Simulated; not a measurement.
# LiO (Pm-3m): exchange couplings and spin waves by the force theorem

Theory: DFT, PBEsol, all-electron PAW with datasets made for the crystal, scalar-relativistic.

Command: `dft run input.yaml --threads 2 --pin off --max-ram 5120MiB --backend cpu --events-out ev --progress --plain --runs-dir out`

```yaml
crystal:
  lattice:
    - [2.538121, 0.0, 0.0]
    - [0.0, 2.538121, 0.0]
    - [0.0, 0.0, 2.538121]
  atoms:
    - { symbol: Li, position: [0.5, 0.5, 0.5] }
    - { symbol: O, position: [0.0, 0.0, 0.0], spin: 1.0 }
magnetization:
  spin_polarized: true
kpoints:
  mp_grid: { grid: [12, 12, 12] }
  band_path:
    path:
      - [0.0, 0.0, 0.0]
      - [0.0, 0.5, 0.0]
      - [0.5, 0.5, 0.0]
      - [0.0, 0.0, 0.0]
      - [0.5, 0.5, 0.5]
      - [0.0, 0.5, 0.0]
      - [0.5, 0.5, 0.5]
      - [0.5, 0.5, 0.0]
    npoints: 8
scf:
  occupations: { method: fermi_dirac, width: 0.05 }
  lower_state_search: "off"
hamiltonian:
  xc: pbesol
  pseudopotentials: { kind: all_electron, datasets: crystal }
output:
  eigenvalues: false
  eigenstates:
    nscf_kmesh: { grid: [12, 12, 12] }
    top_band: c18
    exchange_couplings: { magnetic: [{ species: O }] }
```

The program prints:

```
settings of this run that can trade accuracy for cost: output.eigenvalues: false. Do not mix this run's numbers with those of runs without the same settings; the input reference describes each key
hamiltonian.pseudopotentials.datasets: crystal makes datasets for this crystal and solves the spheres of its atoms anew in each pass: cutoff 340.0 eV, the density's 1360.0 eV; for an error of 0.50 meV an atom under PBE, 1.0 meV for the cell; an energy difference from a run of another recipe may be off by several times the error for the cell, under r2SCAN by more, where some 0.1 meV an atom stays a …
Engine: dft
Pseudopotentials: kind: all_electron
Pseudopotential: Li, paw, valence charge 3, recommended cutoff 340 eV (normal), crystal/all_electron/pbesol/scalar/gaussian/Li, Koelling and Harmon's equation, gaussian nucleus
Pseudopotential: O, paw, valence charge 6, recommended cutoff 340 eV (normal), crystal/all_electron/pbesol/scalar/gaussian/O, Koelling and Harmon's equation, gaussian nucleus
Functional definition: PBEsol
  exchange = pbesol_x
  correlation = pbesol_c
Crystal: 2 atoms, lattice volume = 16.351 Å³
Basis set: ecut = 340 eV, 251 PW (Γ), exchange–correlation on 32×32×32 points (8 copies of the dense FFT grid, shifted against one another)
Bands: 9, of which v1, the nominal top of the filled ones, is band 5 counted from 1 (4 counted from 0)
Symmetry: 48 space group operations
Space group: Pm-3m (ITA 221), of the structure as read, at distance tolerance 2.5e-5 Å
Magnetic group: BNS 221.92 (UNI 1594), of the structure as read, at distance tolerance 2.5e-5 Å
k-points: 84 of 1728
Non-local potential: Li, projectors of the file, l = 0: 2, l = 1: 1
Non-local potential: O, projectors of the file, l = 0: 2, l = 1: 2
PAW form: soft (Blöchl's): semilocal exchange-correlation on the pseudo side does not see the compensation charge
PAW one-centre angular grid: Li, 110 points (default); XC on its mesh's 2025 points in the sphere
PAW one-centre angular grid: O, 110 points (default); XC on its mesh's 1993 points in the sphere
Initial density: superposition of atomic densities (chi_scale 0.1, normalization cell, long waves kept (reshape's long-wave potential 0.00 eV rms))
Starting moments: Σ|m| = 1 μB on 1 of 2 sites
Initial wavefunctions: pseudopotential atomic-orbital guess
Functional: x = pbesol(κ = 0.804, μ = 0.12345679012345678), c = pbesol(β = 0.046)
iter 1 solved again at ethr=1.86e-3 eV; its pass at ethr=1.00e-1 eV (dr2=1.67e-1 eV) is discarded
SCF iter   1: F=—  HF=-2244.213865 eV  |F-HF|=—  |Δ(HF+E_count)|=         —  Δρ=2.32e-2 (↑1.84e-2 ↓2.32e-2)  dr2=1.95e-1  dr2_m=5.84e-3  M=0.914 μB ∫|m|=0.933 μB  β_m=1.00  ethr=1.86e-3  ⟨swp⟩=3.4  Hψ=9526  notcnv=0
preconditioner: auto → none  [metal: Δε(μ)=0.062 eV  Ē_g=18.939 eV  σ=0.050 eV  W_gap=0.30  n_scr=0 (ndim 8)  ℏωp=24.3 eV  f_vac=0.000  D(μ)=0.61/eV (n_scr^D=6)]
[...]
SCF iter   7: F=—  HF=-2244.288561 eV  |F-HF|=—  |Δ(HF+E_count)|=   2.90e-3  Δρ=1.08e-3 (↑2.81e-4 ↓1.08e-3)  dr2=9.30e-5  dr2_m=6.67e-5  M=0.989 μB ∫|m|=1.026 μB  β_m=0.70  ethr=1.08e-7  ⟨swp⟩=3.6  Hψ=3242  notcnv=0  defer=1
SCF iter   8: F=—  HF=-2244.288587 eV  |F-HF|=—  |Δ(HF+E_count)|=   2.63e-5  Δρ=7.10e-4 (↑7.10e-4 ↓1.91e-4)  dr2=3.71e-5  dr2_m=2.95e-5  M=0.991 μB ∫|m|=1.028 μB  β_m=0.71  ethr=1.08e-7  ⟨swp⟩=3.1  Hψ=4015  notcnv=0  defer=1
SCF iter   9: F=—  HF=-2244.288584 eV  |F-HF|=—  |Δ(HF+E_count)|=   2.66e-6  Δρ=6.25e-5 (↑6.25e-5 ↓5.62e-5)  dr2=3.92e-9  dr2_m=5.28e-7  M=0.992 μB ∫|m|=1.029 μB  β_m=0.86  ethr=1.08e-7  ⟨swp⟩=3.0  Hψ=2764  notcnv=0
SCF iter  10: F=-2244.288585 eV  HF=-2244.288585 eV  |F-HF|=1.91e-9  |Δ(HF+E_count)|=   3.67e-7  Δρ=3.45e-6 (↑3.45e-6 ↓2.64e-6)  dr2=6.79e-10  dr2_m=1.13e-9  M=0.992 μB ∫|m|=1.030 μB  ethr=4.35e-11  ⟨swp⟩=3.9  Hψ=3374  notcnv=0
SCF 1 converged in 10 iterations: F = -2244.288585 eV  dr2 = 6.79e-10
  greatest PAW one-centre occupation: 0.993 electrons in one spin orbital (limit 2), on the Li atom at site 0 (counted from 0), in its partial waves of l = 0
NSCF: frozen V_eff on 57 k-points
NSCF: frozen V_eff on 84 k-points
Exchange couplings: 0 of 2 parts done
Exchange couplings: 1 of 2 parts done
Exchange couplings: 0 of 4 parts done
Exchange couplings: 1 of 4 parts done
Exchange couplings: 2 of 4 parts done
Exchange couplings: 3 of 4 parts done
SCF converged after 10 iterations
Magnetization: 0.9919 μB (4.9960 up, 4.0040 down)
Absolute magnetization: 1.0297 μB (∫|ρ↑−ρ↓|)
Spin contamination: 0.0123 ħ² per cell (⟨S²⟩ above its minimum at these occupations)
Per-site moments (μB) at R_I (Å): [(-0.007473947131115702, 0.9067068713499897), (0.9642407868738958, 0.9067068713499897)]
Free energy (F): -2244.288585 eV
Harris-Foulkes:  -2244.288585 eV  (|F-HF|=1.91e-9)
Internal energy: -2244.283251 eV  (E = F + TS)
E sigma→0 (E₀):  -2244.285918 eV
Entropy (-TS):   -0.005334 eV (-2.667 meV/atom)
Past the cutoff: waves up to 1.5 times it would add -0.000159 eV an atom, which no energy here includes
By the cutoff:   a pressure is off by up to 0.023 GPa (6 times that energy over an atom's volume, and 0.004 GPa: a bound that held against runs at twice the plane waves)
Past the cutoffs: a stress includes -0.0006 GPa for waves and charges beyond them
In the spheres:  the bands' charges fall short by 8.1e-8 e at most (sound up to 1e-3)
Fermi energy:    3.455534 eV
--- Per-component energies (eV) ---
  E_band       = -97.348502
  E_kinetic    = 102.186258
  E_local      = -132.706833  (includes V_loc(G=0)·N_el)
  E_nonlocal   = -158.335074
  E_hartree    = 111.998263
  E_xc         = -47.026344
  E_vxc        = -61.358316  (∫ρ·V_xc dr)
  E_paw        = -2389.630456  (= ΣΔE_a)
  E_vpaw       = -784.437436  (= ΣTr[D̂ρ^β])
  E_ewald      = -444.075927
  E_smearing   = -0.005334  (= −TS)
  E_closure    = 713.306864  (closes the sum)
  Σ components = -2244.288585   (vs F -2244.288585, Δ=0.00e0)
  The terms above E_closure are by the made datasets' own strengths, without shells solved beside the bands.
--- Band table (eV; the first three rows and the last of 168) ---
  k-point 0 ↑: bands = ["-39.2732", "-14.7519", "2.4915", "2.4915", "2.4915", "11.7497", "20.2762"]
  k-point 1 ↑: bands = ["-39.2694", "-14.7043", "2.1729", "2.5259", "2.5259", "11.9041", "19.7154"]
  k-point 2 ↑: bands = ["-39.2589", "-14.5704", "1.3697", "2.6210", "2.6210", "12.2343", "18.8360"]
  k-point 83 ↓: bands = ["-39.1458", "-10.4305", "1.8809", "1.8809", "1.8809", "12.9154", "12.9154"]
settings of this run that can trade accuracy for cost: output.eigenvalues: false. Do not mix this run's numbers with those of runs without the same settings; the input reference describes each key
```

exchange_couplings.tsv:

```
# site	partner	cell_1	cell_2	cell_3	displacement_x_ang	displacement_y_ang	displacement_z_ang	distance_ang	coupling_mev
# format = dft-exchange-couplings/3
# nscf_kmesh_grid = 12 12 12
# n_bands = 23
# mesh_fermi_ev = 3.4555
# occupation_method = fermi_dirac
# smearing_width_ev = 0.05
# xc_rung = gga
# a1_ang = 2.5381 0 0
# a2_ang = 0 2.5381 0
# a3_ang = 0 0 2.5381
# atom = 0 Li relaxed 0.5 0.5 0.5 -0.00076091 0.0023117 4.1261e-06 -
# atom = 1 O magnetic 0 0 0 0.98391 0.93603 0.008065 1
# moments = constrained
# kernel_scale = 0.99347
# constrained_moments_mub = 0.95079
# turning_moments_mub = 0.98315
# field_residual = 0.011259
# moved_by_upper_bands = 0.0010371
# mean_field_moved_by_upper_bands = 0.00095734
# mean_field_temperature_k = 1715.7
# mean_field_q_frac = 0 0 0
# ordering_temperature_k = 447.35
# no_stiffness = unsettled
# whole_within_ang = 15.229
1	1	-1	0	0	-2.5381	0	0	2.5381	65.607
1	1	0	-1	0	0	-2.5381	0	2.5381	65.607
1	1	0	0	-1	0	0	-2.5381	2.5381	65.607
1	1	0	0	1	0	0	2.5381	2.5381	65.607
1	1	0	1	0	0	2.5381	0	2.5381	65.607
1	1	1	0	0	2.5381	0	0	2.5381	65.607
1	1	-1	-1	0	-2.5381	-2.5381	0	3.5894	-17.767
1	1	-1	0	-1	-2.5381	0	-2.5381	3.5894	-17.767
1	1	-1	0	1	-2.5381	0	2.5381	3.5894	-17.767
1	1	-1	1	0	-2.5381	2.5381	0	3.5894	-17.767
1	1	0	-1	-1	0	-2.5381	-2.5381	3.5894	-17.767
1	1	0	-1	1	0	-2.5381	2.5381	3.5894	-17.767
1	1	0	1	-1	0	2.5381	-2.5381	3.5894	-17.767
1	1	0	1	1	0	2.5381	2.5381	3.5894	-17.767
1	1	1	-1	0	2.5381	-2.5381	0	3.5894	-17.767
1	1	1	0	-1	2.5381	0	-2.5381	3.5894	-17.767
1	1	1	0	1	2.5381	0	2.5381	3.5894	-17.767
1	1	1	1	0	2.5381	2.5381	0	3.5894	-17.767
1	1	-1	-1	-1	-2.5381	-2.5381	-2.5381	4.3962	5.7753
1	1	-1	-1	1	-2.5381	-2.5381	2.5381	4.3962	5.7753
[...]
```

magnon_bands.tsv:

```
# distance_inv_ang	q_1	q_2	q_3	is_on_mesh	least_cost_mev	mode	energy_mev	sense
# format = dft-magnon-bands/1
# nscf_kmesh_grid = 12 12 12
# whole_turn_by_bands_mev = 4.0346
# magnetic_atoms = 1
# least_rotation_mev = 2.2457
# least_rotation_q_frac = 0 0 0.083333
# least_rotation_pattern = 1 0
0	0	0	0	1	0	1	0	1
0.15472	0	0.0625	0	0	1.0021	1	4.077	1
0.30944	0	0.125	0	0	7.0498	1	28.682	1
0.46416	0	0.1875	0	0	20.455	1	83.224	1
0.61888	0	0.25	0	1	40.962	1	166.66	1
0.7736	0	0.3125	0	0	62.661	1	254.94	1
0.92832	0	0.375	0	0	74.662	1	303.77	1
1.083	0	0.4375	0	0	78.454	1	319.2	1
1.2378	0	0.5	0	1	79.798	1	324.66	1
1.3925	0.0625	0.5	0	0	82.598	1	336.05	1
1.5472	0.125	0.5	0	0	83.917	1	341.42	1
1.7019	0.1875	0.5	0	0	111.13	1	452.15	1
1.8566	0.25	0.5	0	1	170.41	1	693.34	1
2.0114	0.3125	0.5	0	0	208.32	1	847.55	1
2.1661	0.375	0.5	0	0	223.35	1	908.7	1
2.3208	0.4375	0.5	0	0	232.76	1	946.99	1
2.4755	0.5	0.5	0	1	234.46	1	953.89	1
2.6943	0.4375	0.4375	0	0	230.98	1	939.74	1
2.9131	0.375	0.375	0	0	212.73	1	865.51	1
3.1319	0.3125	0.3125	0	0	180.04	1	732.52	1
3.3508	0.25	0.25	0	1	112.14	1	456.24	1
3.5696	0.1875	0.1875	0	0	46.003	1	187.17	1
3.7884	0.125	0.125	0	0	14.111	1	57.411	1
4.0072	0.0625	0.0625	0	0	2.0327	1	8.27	1
4.226	0	0	0	1	0	1	0	1
4.494	0.0625	0.0625	0.0625	0	3.0972	1	12.601	1
4.762	0.125	0.125	0.125	0	21.402	1	87.076	1
5.0299	0.1875	0.1875	0.1875	0	80.317	1	326.77	1
5.2979	0.25	0.25	0.25	1	247.65	1	1007.6	1
5.5659	0.3125	0.3125	0.3125	0	473.47	1	1926.3	1
5.8339	0.375	0.375	0.375	0	642.22	1	2612.9	1
6.1019	0.4375	0.4375	0.4375	0	762.66	1	3102.9	1
6.3699	0.5	0.5	0.5	1	798.73	1	3249.7	1
6.5887	0.4375	0.5	0.4375	0	774.41	1	3150.7	1
6.8075	0.375	0.5	0.375	0	690.45	1	2809.1	1
7.0263	0.3125	0.5	0.3125	0	562.77	1	2289.7	1
7.2451	0.25	0.5	0.25	1	369.21	1	1502.2	1
[...]
```

In the table E = −Σ J e_i·e_j over ordered pairs, so positive J favours parallel moments; the file's long notes are left out. Convergence in k wasn't tested.

Site moments (μB): Li1 -0.01, O2 0.96. Cell moment 0.99 μB.

The magnetic group in the log treats spin as a scalar label, without spin–orbit coupling.

The runs typed with the search for lower states off end where their start leads. The program couldn't verify every level among the many empty bands that the force theorem sums over. The magnetic state is the one that this cell and start allow. It needn't be the compound's measured order, which may need a larger cell or be absent.

It took 18 s on 2 threads of Arm Neoverse V2, on a shared host, peak memory 0.45 GiB.
